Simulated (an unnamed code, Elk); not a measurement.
**Field gradients at the nuclei of CuCl**

```
CELL_PARAMETERS angstrom
3.91000 0.00000 0.00000
-1.95500 3.38616 0.00000
0.00000 0.00000 6.42000
ATOMIC_POSITIONS crystal
Cu 0.33333 0.66667 0.00000
Cu 0.66667 0.33333 0.50000
Cl 0.33333 0.66667 0.38500
Cl 0.66667 0.33333 0.88500
```

Atoms are numbered in the order listed.

The cell is COD entry 9008865, as deposited and not checked against the literature; nothing was relaxed.

Methods: DFT, PBE, all-electron APW+lo, Dirac cores, scalar-relativistic bands (Elk 11.2.3 with local patches); DFT, PBE, all-electron APW+lo, Dirac cores, scalar-relativistic bands with second-variational spin-orbit coupling (Elk 11.2.3 with local patches); DFT, PBE, PAW with the unnamed code's default frozen-core files, scalar-relativistic (unnamed code).

For Elk: a Γ-centred 9×9×5 k mesh, Fermi–Dirac smearing of 0.0816 eV, R·Kmax = 8 on the mean sphere radius, lmax = 10, no spin polarisation; local orbitals for empty d or f shells were added to the species files; the unnamed code's LAPW agrees with Elk's plain run of this crystal within 0.15 eV in the gap (where the two part, Elk's levels and gaps are left out). Elk uses a Γ-centred 9×9×5 k mesh, Fermi–Dirac smearing of 0.0816 eV, R·Kmax = 8 on the mean sphere radius, lmax = 10; local orbitals for empty d or f shells were added to the species files; the unnamed code's LAPW agrees with Elk's plain run of this crystal within 0.15 eV in the gap (where the two part, Elk's levels and gaps are left out); second-variational spin–orbit splittings of p shells run somewhat low. PAW takes a cutoff of 420 eV at this cell.

Vzz is the principal value of largest size of the traceless field-gradient tensor, in 10²¹ V/m², and η = (Vxx − Vyy)/Vzz with |Vzz| ≥ |Vyy| ≥ |Vxx|.

```json
{"site": "Cu1", "site symmetry": "3m.", "Vzz (η), Elk": "0.96 (η = 0.00)", "Vzz (η), Elk + SOC": "0.96 (η = 0.00)", "Vzz (η), PAW": "0.95 (η = 0.00)"}
{"site": "Cl3", "site symmetry": "3m.", "Vzz (η), Elk": "-1.02 (η = 0.00)", "Vzz (η), Elk + SOC": "-1.02 (η = 0.00)", "Vzz (η), PAW": "-1.05 (η = 0.00)"}
```

The Cartesian tensor at Cl3 from Elk, in 10²¹ V/m²:

```
 0.51  0.00  0.00
 0.00  0.51  0.00
 0.00  0.00 -1.02
```

Taking Q(Cl-35) = -0.0817 b, what quadrupole coupling constant follows at Cl3 from Elk?

Cq = eQVzz/h = 24.180 MHz × -0.0817 × (-1.02) = 2.02 MHz.

Taking Q(Cu-63) = -0.22 b, what quadrupole coupling constant follows at Cu1 from Elk?

Cq = eQVzz/h = 24.180 MHz × -0.22 × (0.96) = -5.11 MHz.

Wall-clock times with 4 atoms in the input: unnamed code (2 runs), 33 to 80 s each on one thread (processor not recorded). Each time covers all that its run computed. Some hosts were shared with other jobs. The unnamed code was a development build.
